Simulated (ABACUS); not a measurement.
# Mo2N (I4_1/amd) in ABACUS: further runs, part 2 of 2

ABACUS 3.10.1. The steps go on from the part before.

### 4 Single point, PBE

Contents of INPUT:

```
INPUT_PARAMETERS
suffix              Mo2N
calculation         scf
basis_type          lcao
pseudo_dir          ./
orbital_dir         ./
symmetry            1
dft_functional      pbe
ecutwfc             100
pseudo_rcut         7
nspin               1
nbands              40
ks_solver           genelpa
smearing_method     fd
smearing_sigma      0.00367493
scf_thr             1e-07
scf_nmax            100
mixing_type         broyden
mixing_beta         0.7
cal_force           1
cal_stress          1
out_mul             1
```

Contents of STRU:

```
ATOMIC_SPECIES
Mo 95.9500 Mo.upf
N 14.0070 N.upf

NUMERICAL_ORBITAL
Mo_confined-atom_7au_4s3p3d1f.orb
N_confined-atom_6au_3s3p2d1f.orb

LATTICE_CONSTANT
1.8897261246

LATTICE_VECTORS
-2.1000000000 2.1000000000 4.0000000000
2.1000000000 -2.1000000000 4.0000000000
2.1000000000 2.1000000000 -4.0000000000

ATOMIC_POSITIONS
Direct

Mo
0.0
4
0.7420000000 0.7420000000 0.0000000000 1 1 1
0.4920000000 0.9920000000 0.5000000000 1 1 1
0.0080000000 0.5080000000 0.5000000000 1 1 1
0.2580000000 0.2580000000 0.0000000000 1 1 1

N
0.0
2
0.7500000000 0.2500000000 0.5000000000 1 1 1
0.0000000000 0.0000000000 0.0000000000 1 1 1
```

Contents of KPT:

```
K_POINTS
0
Gamma
9 9 9 0 0 0
```

Potentials or basis: PseudoDojo NC SR 0.4.1 PBE standard, TZDP LCAO (the cutoffs set its grid).

Command:

```bash
> OMP_NUM_THREADS=1 mpirun -np 4 abacus > log
```

running log:

```text
ABACUS v3.10.1

               Atomic-orbital Based Ab-initio Computation at UStc

 ------------------------------------------------------------------------------------

 READING GENERAL INFORMATION
                           global_out_dir = OUT.Mo2N/
                           global_in_card = INPUT
                               pseudo_dir = ./
                              orbital_dir = ./
                                    DSIZE = 4
                                    GSIZE = 1

 READING UNITCELL INFORMATION
                                    ntype = 2
                  lattice constant (Bohr) = 1.88973
              lattice constant (Angstrom) = 1

 READING ATOM TYPE 1
                               atom label = Mo
                      L=0, number of zeta = 4
                      L=1, number of zeta = 3
                      L=2, number of zeta = 3
                      L=3, number of zeta = 1
             number of atom for this type = 4

 READING ATOM TYPE 2
                               atom label = N
                      L=0, number of zeta = 3
                      L=1, number of zeta = 3
                      L=2, number of zeta = 2
                      L=3, number of zeta = 1
             number of atom for this type = 2

                        TOTAL ATOM NUMBER = 6
DIRECT COORDINATES
    atom                   x                   y                   z     mag                  vx                  vy                  vz
taud_Mo1            0.7420000000        0.7420000000        0.0000000000  0.0000        0.0000000000        0.0000000000        0.0000000000
taud_Mo2            0.4920000000        0.9920000000        0.5000000000  0.0000        0.0000000000        0.0000000000        0.0000000000
taud_Mo3            0.0080000000        0.5080000000        0.5000000000  0.0000        0.0000000000        0.0000000000        0.0000000000
taud_Mo4            0.2580000000        0.2580000000        0.0000000000  0.0000        0.0000000000        0.0000000000        0.0000000000
taud_N1            0.7500000000        0.2500000000        0.5000000000  0.0000        0.0000000000        0.0000000000        0.0000000000
taud_N2            0.0000000000        0.0000000000        0.0000000000  0.0000        0.0000000000        0.0000000000        0.0000000000

                          Volume (Bohr^3) = 476.162
                             Volume (A^3) = 70.5599

[... 247 lines left out ...]
     Energy           Rydberg                 eV
----------------------------------------------------------
 E_KohnSham     -602.8894000620      -8202.7311046451
 E_Harris       -613.3283671406      -8344.7605381475
 E_Fermi        1.6725225259         22.7558363862
----------------------------------------------------------
[... 91 lines left out ...]
 Density error is 7.51237406856e-08
----------------------------------------------------------
     Energy           Rydberg                 eV
----------------------------------------------------------
 E_KohnSham     -603.8226601606      -8215.4287597021
 E_KS(sigma->0) -603.8214235502      -8215.4119347544
 E_Harris       -603.8226603332      -8215.4287620498
 E_band         -8.4775197602        -115.3425736463
 E_one_elec     -61.2542836898       -833.4072850892
 E_Hartree      76.2095858106        1036.8846092436
 E_xc           -95.0634141958       -1293.4041043970
 E_Ewald        -523.7120748648      -7125.4683295641
 E_entropy(-TS) -0.0024732208        -0.0336498955
 E_descf        0.0000000000         0.0000000000
 E_exx          0.0000000000         0.0000000000
 E_Fermi        1.5957374319         21.7111215855
----------------------------------------------------------

 charge density convergence is achieved
 final etot is -8215.4287597 eV
 EFERMI = 21.711121585 eV

 STATE ENERGY(eV) AND OCCUPATIONS    NSPIN == 1
 1/75 kpoint (Cartesian) = 0.0000 0.0000 0.0000 (2004 pws)
       1       -40.0820     0.00274348
       2       -39.8746     0.00274348
       3       -39.8697     0.00274348
       4       -39.8404     0.00274348
       5       -14.6589     0.00274348
       6       -14.4123     0.00274348
[... 242 lines left out ...]
      39        24.1436    1.63236e-23
      40        24.2136    4.03012e-24

[... levels at 69 further k points ...]

 correction force for each atom along direction 1 is 1.10417e-13
 correction force for each atom along direction 2 is -1.71757e-13
 correction force for each atom along direction 3 is 4.12760e-14
------------------------------------------------------------------------------------------
 TOTAL-FORCE (eV/Angstrom)
------------------------------------------------------------------------------------------
                       Mo1         0.0000000000         0.0000000000        -0.4598316512
                       Mo2         0.0000000000         0.0000000000        -0.4598316512
                       Mo3         0.0000000000         0.0000000000         0.4598316512
                       Mo4         0.0000000000         0.0000000000         0.4598316512
                        N1         0.0000000000         0.0000000000         0.0000000000
                        N2         0.0000000000         0.0000000000         0.0000000000
------------------------------------------------------------------------------------------

----------------------------------------------------------------
 TOTAL-STRESS (KBAR)
----------------------------------------------------------------
       112.0306657350        -0.0000000000         0.0000000000
        -0.0000000000       112.0306657350         0.0000000000
         0.0000000000         0.0000000000       120.3678257277
----------------------------------------------------------------
 TOTAL-PRESSURE: 114.809719 KBAR

 --------------------------------------------
 !FINAL_ETOT_IS -8215.4287597021229885 eV
 --------------------------------------------
```

mulliken.txt:

```text
 0
CALCULATE THE MULLIkEN ANALYSIS FOR EACH ATOM
 Total charge:	66
Decomposed Mulliken populations
0                             Zeta of Mo              Spin 1
s                                      0              2.0039
s                                      1              0.5977
s                                      2             -0.0037
s                                      3             -0.0068
SUM OVER M+Zeta                                       2.5912
[... 311 lines left out ...]
SUM OVER M+Zeta+L                                     5.8467

Total Charge on atom:                  N              5.8467
```

Results:

```
Free energy            : -8215.4288 eV
Pressure               : 11.5 GPa
Largest force          : 0.460 eV/Å
Band gap on the k mesh : none (metal or under the smearing width)
Mulliken charges       : Mo +0.51, +0.34; N -0.85 e
```

Forces on the atoms (eV/Å):
```
Mo   0.000  0.000 -0.460
Mo   0.000  0.000 -0.460
Mo   0.000  0.000  0.460
Mo   0.000  0.000  0.460
N    0.000  0.000  0.000
N    0.000  0.000  0.000
```

Caveat: the atomic orbitals were generated for these runs and aren't a published set; Mulliken charges move with the basis; the basis of atomic orbitals isn't converged, which shifts pressures, moduli and gaps.

### 5 Overview

```csv
potentials or basis,cell,gap on the mesh (eV),pressure (GPa),largest force (eV/Å)
"PseudoDojo NC SR 0.4.1 PBE standard, DZP LCAO (the cutoffs set its grid)",as given,none,12.1,0.52
"PseudoDojo NC SR 0.4.1 PBE standard, DZP LCAO (the cutoffs set its grid)","atoms moved at random, drawn with an rms of 0.05 Å",none,13.6,1.75
"PseudoDojo NC SR 0.4.1 PBE standard, TZDP LCAO (the cutoffs set its grid)",as given,none,11.5,0.46
```

Alike in all rows: task single point; level PBE; no spin polarisation; k mesh 9 × 9 × 9; cutoff (eV) 1361; smearing fermi-dirac 0.05 eV.

Caveats: the atomic orbitals were generated for these runs and aren't a published set; the basis of atomic orbitals isn't converged, which shifts pressures, moduli and gaps.

Total energies depend on the potentials used, so only differences within one code and one set of settings carry meaning.
